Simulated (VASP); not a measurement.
# TlBr (Pm-3m) in VASP: notebook

One crystal, TlBr, is run at these levels: PBE, r2SCAN; tasks: single point.

Everything below comes from runs of VASP 6.6.1. Logs are shortened: lines on timing, memory, paths and dates and some standing lists are left out, and cuts for length are marked.

**1. The structure**

Symmetry: Pm-3m, No. 221, cubic system. Conventional cell: a = 3.970 Å, b = 3.970 Å, c = 3.970 Å, α = 90.00°, β = 90.00°, γ = 90.00°. Tl (site symmetry m-3m) has 8 Br at 3.44 Å as nearest neighbours. Around Br (site symmetry m-3m) lie 8 Tl at 3.44 Å.

**2. Single point, PBE (z stretched by -2 % at fixed volume)**

INCAR reads:

```
SYSTEM = TlBr
PREC = Accurate
ENCUT = 520
EDIFF = 1E-7
ISMEAR = -1
SIGMA = 0.01
LREAL = .FALSE.
LASPH = .TRUE.
NELM = 60
ALGO = Fast
ISIF = 2
LWAVE = .FALSE.
LCHARG = .FALSE.
GGA = PE
NBANDS = 17
```

KPOINTS reads:

```
regular mesh
0
G
  6 6 6
  0 0 0
```

POSCAR reads:

```
TlBr
1.0
    4.0103056021      0.0000000000      0.0000000000
    0.0000000000      4.0103056021      0.0000000000
    0.0000000000      0.0000000000      3.8906000000
Tl Br
1 1
Direct
    0.0000000000      0.0000000000      0.0000000000
    0.5000000000      0.5000000000      0.5000000000
```

Potentials or basis: VASP PAW PBE potentials, release 64 (Tl_d, Br).

Launch:

```bash
$ cat potpaw_PBE.64/Tl_d/POTCAR potpaw_PBE.64/Br/POTCAR > POTCAR
$ mpirun -np 1 vasp_std > vasp.out
```

OUTCAR:

```text
SYSTEM = TlBr
   PREC = Accurate
   ENCUT = 520
   EDIFF = 1E-7
   ISMEAR = -1
   LREAL = .FALSE.
   LASPH = .TRUE.
   NELM = 60
   ISIF = 2
   GGA = PE

 ion  position               nearest neighbor table
   1  0.000  0.000  0.000-   2 3.44   2 3.44   2 3.44   2 3.44   2 3.44   2 3.44   2 3.44   2 3.44

   2  0.500  0.500  0.500-   1 3.44   1 3.44   1 3.44   1 3.44   1 3.44   1 3.44   1 3.44   1 3.44

  LATTYP: Found a simple tetragonal cell.
 ALAT       =     4.0103056021
 C/A-ratio  =     0.9701505037

  Lattice vectors:

 A1 = (   4.0103056021,   0.0000000000,   0.0000000000)
 A2 = (   0.0000000000,   4.0103056021,   0.0000000000)
 A3 = (   0.0000000000,   0.0000000000,   3.8906000000)

Analysis of symmetry for initial positions (statically):
=====================================================================
 Subroutine PRICEL returns:
 Original cell was already a primitive cell.

 Routine SETGRP: Setting up the symmetry group for a
 simple tetragonal supercell.

 Subroutine GETGRP returns: Found 16 space group operations
 (whereof 16 operations were pure point group operations)
 out of a pool of 16 trial point group operations.

The static configuration has the point symmetry D_4h.

Analysis of symmetry for dynamics (positions and initial velocities):
=====================================================================
 Subroutine PRICEL returns:
 Original cell was already a primitive cell.

 Routine SETGRP: Setting up the symmetry group for a
 simple tetragonal supercell.

 Subroutine GETGRP returns: Found 16 space group operations
 (whereof 16 operations were pure point group operations)
 out of a pool of 16 trial point group operations.

The dynamic configuration has the point symmetry D_4h.

 Subroutine INISYM returns: Found 16 space group operations
 (whereof 16 operations are pure point group operations),
 and found     1 'primitive' translations

----------------------------------------------------------------------------------------

                                     Primitive cell

  volume of cell :      62.5708

  direct lattice vectors                    reciprocal lattice vectors
     4.010305602  0.000000000  0.000000000     0.249357555  0.000000000  0.000000000
     0.000000000  4.010305602  0.000000000     0.000000000  0.249357555  0.000000000
     0.000000000  0.000000000  3.890600000     0.000000000  0.000000000  0.257029764

  length of vectors
     4.010305602  4.010305602  3.890600000     0.249357555  0.249357555  0.257029764

  position of ions in fractional coordinates (direct lattice)
     0.000000000  0.000000000  0.000000000
     0.500000000  0.500000000  0.500000000

  ion indices of the primitive-cell ions
   primitive index   ion index
                 1           1
                 2           2

----------------------------------------------------------------------------------------

 KPOINTS: regular mesh

Automatic generation of k-mesh.
 Grid dimensions read from file:
 generate k-points for:    6    6    6

 Generating k-lattice:

  Cartesian coordinates                     Fractional coordinates (reciprocal lattice)
     0.041559593  0.000000000  0.000000000     0.166666667  0.000000000  0.000000000
     0.000000000  0.041559593  0.000000000     0.000000000  0.166666667  0.000000000
     0.000000000  0.000000000  0.042838294     0.000000000  0.000000000  0.166666667

  Length of vectors
     0.041559593  0.041559593  0.042838294

  Shift w.r.t. Gamma in fractional coordinates (k-lattice)
     0.000000000  0.000000000  0.000000000

 Subroutine IBZKPT returns following result:
 ===========================================

 Found     40 irreducible k-points:

 Following reciprocal coordinates:
            Coordinates               Weight
  0.000000  0.000000  0.000000      1.000000
  0.166667  0.000000  0.000000      4.000000
  0.333333  0.000000  0.000000      4.000000
  0.500000  0.000000  0.000000      2.000000
  0.166667  0.166667  0.000000      4.000000
  0.333333  0.166667  0.000000      8.000000
[... 16 lines left out ...]
  0.333333  0.000000  0.333333      8.000000
  0.500000  0.000000  0.333333      4.000000
 [... further k-points ...]
   k-points           NKPTS =     40   k-points in BZ     NKDIM =     40   number of bands    NBANDS=     17
   number of dos      NEDOS =    301   number of ions     NIONS =      2
   total plane-waves  NPLWV =  27000
   dimension x,y,z NGX =    30 NGY =   30 NGZ =   30
   dimension x,y,z NGXF=    60 NGYF=   60 NGZF=   60
   ions per type =               1   1
   NGX,Y,Z   is equivalent  to a cutoff of  12.44, 12.44, 12.82 a.u.
   NGXF,Y,Z  is equivalent  to a cutoff of  24.87, 24.87, 25.64 a.u.
 SYSTEM =  TlBr
   PREC   = accura    normal or accurate (medium, high low for compatibility)
   ISTART =      0    job   : 0-new  1-cont  2-samecut
   ICHARG =      2    charge: 1-file 2-atom 10-const
   ISPIN  =      1    spin polarized calculation?
   LNONCOLLINEAR =      F non collinear calculations
   LSORBIT =      F    spin-orbit coupling
   LASPH  =      T    aspherical Exc in radial PAW
   ENCUT  =  520.0 eV  38.22 Ry    6.18 a.u.   7.46  7.46  7.23*2*pi/ulx,y,z
   NELM   =     60;   NELMIN=  2; NELMDL= -5     # of ELM steps
   EDIFF  = 0.1E-06   stopping-criterion for ELM
   LREAL  =      F    real-space projection
   EDIFFG = 0.1E-05   stopping-criterion for IOM
   NSW    =      0    number of steps for IOM
   IBRION =     -1    ionic relax: 0-MD 1-quasi-New 2-CG
   NFREE  =      0    steps in history (QN), initial steepest desc. (CG)
   ISIF   =      2    stress and relaxation
   ISYM   =      2    0-nonsym 1-usesym 2-fastsym
   POTIM  = 0.5000    time-step for ionic-motion
   TEBEG  =    0.0;   TEEND  =   0.0 temperature during run
   PSTRESS=    0.0 pullay stress
   NELECT =      20.0000    total number of electrons
   NUPDOWN=      -1.0000    fix difference up-down
   EMIN   =  10.00;   EMAX   =-10.00  energy-range for DOS
   EFERMI =   0.00;   METHOD = LEGACY
   ISMEAR =    -1;   SIGMA  =   0.01  broadening in eV -4-tet -1-fermi 0-gaus
   EFERMI_NEDOS =   21; number of points for ismear=-14 and -15
   IALGO  =     68    algorithm
   IMIX   =      4    mixing-type and parameters
     AMIX     =   0.40;   BMIX     =  1.00
     AMIX_MAG =   1.60;   BMIX_MAG =  1.00
  volume/ion in A,a.u.               =      31.29       211.12
  Fermi-wavevector in a.u.,A,eV,Ry     =   1.119337  2.115241 17.046958  1.252916
  Thomas-Fermi vector in A             =   2.255976
   LORBIT       =      0    0 simple, 1 ext, 2 COOP (PROOUT), +10 PAW based schemes
   GGA     = PE    functional components
   LHFCALC =     F    Hartree Fock is set to
   AEXX    =    0.0000 exact exchange contribution
   IVDW    =     0    specifies the selected vdW correction
   LEPSILON=     F    determine dielectric tensor
   LRPA    =     F    only Hartree local field effects (RPA)
 non-spin polarized calculation
 RMM-DIIS sequential band-by-band and
  energy-cutoff  :      520.00
  volume of cell :       62.57
 maximum number of plane-waves:      1711
 NGX is ok and might be reduce to    30
   NGX = 15   NGY = 15   NGZ = 15

 number of electron      20.0000002 magnetization

 Free energy of the ion-electron system (eV)
  ---------------------------------------------------
  ext. energy  EPLUGINS =         0.00000000
  ---------------------------------------------------
  free energy    TOTEN  =        -5.52511835 eV

  energy without entropy =       -5.52511835  energy(sigma->0) =       -5.52511835

 E-fermi :   2.7156     XC(G=0):  -9.0052

 val. band max:        2.4865967090   @ k =   0.5000   0.0000   0.0000
 cond. band min:       4.1833552055   @ k =   0.0000   0.0000   0.5000
 fundamental gap:      1.6967584966
 Fermi energy:         2.7156306034

 k-point     1 :       0.0000    0.0000    0.0000
  band No.  band energies     occupation
      1     -11.3136      2.00000
      2      -7.6774      2.00000
      3      -7.6443      2.00000
      4      -7.4790      2.00000
      5      -7.4790      2.00000
      6      -7.4784      2.00000
[... 9 lines left out ...]
     16      13.6853      0.00000
     17      15.6750      0.00000

 k-point     2 :       0.1667    0.0000    0.0000
  band No.  band energies     occupation
      1     -11.2587      2.00000
      2      -7.6711      2.00000
      3      -7.6177      2.00000
      4      -7.4934      2.00000
      5      -7.4928      2.00000
      6      -7.4777      2.00000
[... 9 lines left out ...]
     16      15.0583      0.00000
     17      15.5424      0.00000

 k-point     3 :       0.3333    0.0000    0.0000
  band No.  band energies     occupation
      1     -11.1436      2.00000
      2      -7.6641      2.00000
      3      -7.5610      2.00000
      4      -7.5229      2.00000
      5      -7.5202      2.00000
      6      -7.4752      2.00000
[... 9 lines left out ...]
     16      13.7488      0.00000
     17      16.1122      0.00000

 k-point     4 :       0.5000    0.0000    0.0000
  band No.  band energies     occupation
      1     -11.0830      2.00000
      2      -7.6613      2.00000
      3      -7.5374      2.00000
      4      -7.5338      2.00000
      5      -7.5334      2.00000
      6      -7.4740      2.00000
[... 9 lines left out ...]
     16      15.6117      0.00000
     17      16.1170      0.00000
[... 343 lines left out ...]
      1     -11.0815      2.00000
      2      -7.6144      2.00000
      3      -7.5414      2.00000
      4      -7.5307      2.00000
      5      -7.5277      2.00000
      6      -7.4855      2.00000
[... 9 lines left out ...]
     16      14.1210      0.00000
     17      14.2100      0.00000

 k-point    23 :       0.3333    0.0000    0.3333
  band No.  band energies     occupation
      1     -11.0124      2.00000
      2      -7.5915      2.00000
      3      -7.5239      2.00000
      4      -7.5131      2.00000
      5      -7.5097      2.00000
      6      -7.4901      2.00000
[... 9 lines left out ...]
     16      13.2412      0.00000
     17      14.9011      0.00000

 k-point    24 :       0.5000    0.0000    0.3333
  band No.  band energies     occupation
      1     -10.9771      2.00000
      2      -7.5846      2.00000
      3      -7.5224      2.00000
      4      -7.5199      2.00000
      5      -7.5037      2.00000
      6      -7.4603      2.00000
[... 9 lines left out ...]
     16      13.2927      0.00000
     17      13.9669      0.00000

 [... further k-points ...]

------------------------ aborting loop because EDIFF is reached ----------------------------------------

  FORCE on cell =-STRESS in cart. coord.  units (eV):
  Direction    XX          YY          ZZ          XY          YZ          ZX
  --------------------------------------------------------------------------------------
  -------------------------------------------------------------------------------------
  Total        0.4440070      0.4440070      0.7480137      0.0000000     -0.0000000     -0.0000000
  in kB       11.3691736     11.3691736     19.1535206      0.0000000     -0.0000000     -0.0000000
  external PRESSURE =      13.9639559 kB  Pullay stress =       0.0000000 kB

 VOLUME and BASIS-vectors are now :
 -----------------------------------------------------------------------------
  energy-cutoff  :      520.00
  volume of cell :       62.57
      direct lattice vectors                 reciprocal lattice vectors
     4.010305602  0.000000000  0.000000000     0.249357555  0.000000000  0.000000000
     0.000000000  4.010305602  0.000000000     0.000000000  0.249357555  0.000000000
     0.000000000  0.000000000  3.890600000     0.000000000  0.000000000  0.257029764

 POSITION                                       TOTAL-FORCE (eV/Angst)
 -----------------------------------------------------------------------------------
      0.00000      0.00000      0.00000         0.000000      0.000000      0.000000
      2.00515      2.00515      1.94530         0.000000      0.000000      0.000000
 -----------------------------------------------------------------------------------
    total drift:                                0.000000     -0.000000     -0.000000

  FREE ENERGIE OF THE ION-ELECTRON SYSTEM (eV)
  ---------------------------------------------------
  free  energy   TOTEN  =        -5.5251183523 eV

  energy  without entropy=       -5.5251183523  energy(sigma->0) =       -5.52511835
```

Wall time 22 s (1 thread of Intel Xeon Platinum 8488C (Sapphire Rapids), shared host); peak memory 0.19 GiB.

What came out:

```
Free energy            : -5.5251 eV
Pressure               : 1.4 GPa
Band gap on the k mesh : 1.70 eV, indirect (least direct gap 1.78 eV)
```

Levels at points of the mesh, in eV from the valence-band top:
```
           k point  band 8  band 9  band 10  band 11  band 12  band 13
(0.00, 0.00, 0.00)   -1.43   -1.43    -1.19     6.86     7.10     7.13
(0.50, 0.00, 0.00)   -0.92   -0.74     0.00     1.87     5.53     6.04
(0.50, 0.50, 0.00)   -3.03   -3.03    -0.66     4.98     4.98     7.61
(0.00, 0.00, 0.50)   -0.88   -0.88    -0.08     1.70     5.68     5.68
(0.50, 0.00, 0.50)   -3.01   -2.97    -0.81     4.65     4.93     7.28
(0.50, 0.50, 0.50)   -2.04   -1.95    -1.95     1.96     2.16     2.16
```

Caveat: spin-orbit coupling is left out, which as a rule narrows the gap of such compounds by several tenths of an eV.

**3. Single point, PBE, non-collinear spin, zero start, spin-orbit coupling**

INCAR reads:

```
SYSTEM = TlBr
PREC = Accurate
ENCUT = 520
EDIFF = 1E-7
ISMEAR = -1
SIGMA = 0.01
LREAL = .FALSE.
LASPH = .TRUE.
NELM = 150
ALGO = Normal
ISIF = 2
LWAVE = .FALSE.
LCHARG = .FALSE.
MAGMOM = 0 0 0 0 0 0
LORBIT = 11
LSORBIT = .TRUE.
GGA_COMPAT = .FALSE.
LORBMOM = .TRUE.
GGA = PE
NBANDS = 32
```

KPOINTS is that of step 2.

POSCAR reads:

```
TlBr
1.0
    3.9700000000      0.0000000000      0.0000000000
    0.0000000000      3.9700000000      0.0000000000
    0.0000000000      0.0000000000      3.9700000000
Tl Br
1 1
Direct
    0.0000000000      0.0000000000      0.0000000000
    0.5000000000      0.5000000000      0.5000000000
```

Potentials or basis: VASP PAW PBE potentials, release 64 (Tl_d, Br).

Launch:

```bash
$ cat potpaw_PBE.64/Tl_d/POTCAR potpaw_PBE.64/Br/POTCAR > POTCAR
$ mpirun -np 1 vasp_ncl > vasp.out
```

Run time: 83 s. Hardware: 1 thread of Intel Xeon Platinum 8488C (Sapphire Rapids), shared host; peak memory 0.3 GiB.

It converged, with:

* Free energy: -5.7436 eV
* Pressure: 1.3 GPa
* Net moment: 0.00 μB per cell
* Valence electrons inside the program's atomic spheres: Tl 11.12; Br 4.85

Moments on the atoms (μB; x, y, z):
```
Tl  0.00 0.00 0.00
Br  0.00 0.00 0.00
```

**4. Single point, r2SCAN**

POSCAR is that of step 3.

INCAR.step1 reads:

```
SYSTEM = TlBr
ALGO = Normal
EDIFF = 1E-4
ENCUT = 520
GGA = PE
ISMEAR = -1
LASPH = .TRUE.
LCHARG = .FALSE.
LREAL = .FALSE.
LWAVE = .TRUE.
NBANDS = 17
NELM = 100
PREC = Accurate
SIGMA = 0.01
```

INCAR.step2 reads:

```
SYSTEM = TlBr
ALGO = Normal
EDIFF = 1E-7
ENCUT = 520
ISIF = 2
ISMEAR = -1
ISTART = 1
LASPH = .TRUE.
LCHARG = .TRUE.
LELF = .TRUE.
LMIXTAU = .TRUE.
LREAL = .FALSE.
LVHAR = .TRUE.
LWAVE = .FALSE.
METAGGA = R2SCAN
NBANDS = 17
NELM = 100
PREC = Accurate
SIGMA = 0.01
```

KPOINTS reads:

```
k-points
0
G
  6 6 6
  0 0 0
```

Launch:

```bash
$ cat potpaw_PBE.64/Tl_d/POTCAR potpaw_PBE.64/Br/POTCAR > POTCAR
$ cp INCAR.step1 INCAR
$ mpirun -np 1 vasp_std > vasp.out
$ cp INCAR.step2 INCAR
$ mpirun -np 1 vasp_std > vasp.out
```

It took 74 s on 1 thread of Intel Xeon Platinum 8488C (Sapphire Rapids), shared host; peak memory 0.18 GiB.

It converged, with:

```
Free energy            : -68.3790 eV
Pressure               : 0.5 GPa
Band gap on the k mesh : 2.28 eV, direct
```

Levels at points of the mesh, in eV from the valence-band top:
```tsv
k point	band 6	band 7	band 8	band 9	band 10	band 11	band 12	band 13	band 14	band 15
(0.00, 0.00, 0.00)	-10.29	-4.61	-1.39	-1.39	-1.39	7.53	7.53	7.76	7.76	7.76
(0.50, 0.00, 0.00)	-10.28	-5.64	-0.89	-0.89	0.00	2.28	6.23	6.23	8.56	11.07
(0.50, 0.50, 0.00)	-10.24	-3.74	-3.03	-3.03	-0.81	5.28	5.28	7.90	8.35	10.96
(0.50, 0.50, 0.50)	-10.24	-2.73	-2.04	-2.04	-2.04	2.49	2.49	2.49	13.79	13.79
```

Caveat: the PAW data sets were made with another functional, which shifts forces and pressure a little; spin-orbit coupling is left out, which as a rule narrows the gap of such compounds by several tenths of an eV. A k mesh can miss the band edges.

**5. Overview**

```csv
level,spin,cell,gap on the mesh (eV),pressure (GPa)
PBE,off,z stretched by -2 % at fixed volume,1.70,1.4
PBE,"non-collinear, zero start, SOC",as given,-,1.3
r2SCAN,off,as given,2.28,0.5
```

Alike in all rows: task single point; potentials or basis VASP PAW PBE potentials, release 64 (Tl_d, Br); k mesh 6 × 6 × 6; cutoff (eV) 520; smearing fermi-dirac 0.01 eV.

Caveats: spin-orbit coupling is left out, which as a rule narrows the gap of such compounds by several tenths of an eV (some runs); the PAW data sets were made with another functional, which shifts forces and pressure a little (some runs).

Total energies depend on the potentials used, so only differences within one code and one set of settings carry meaning.
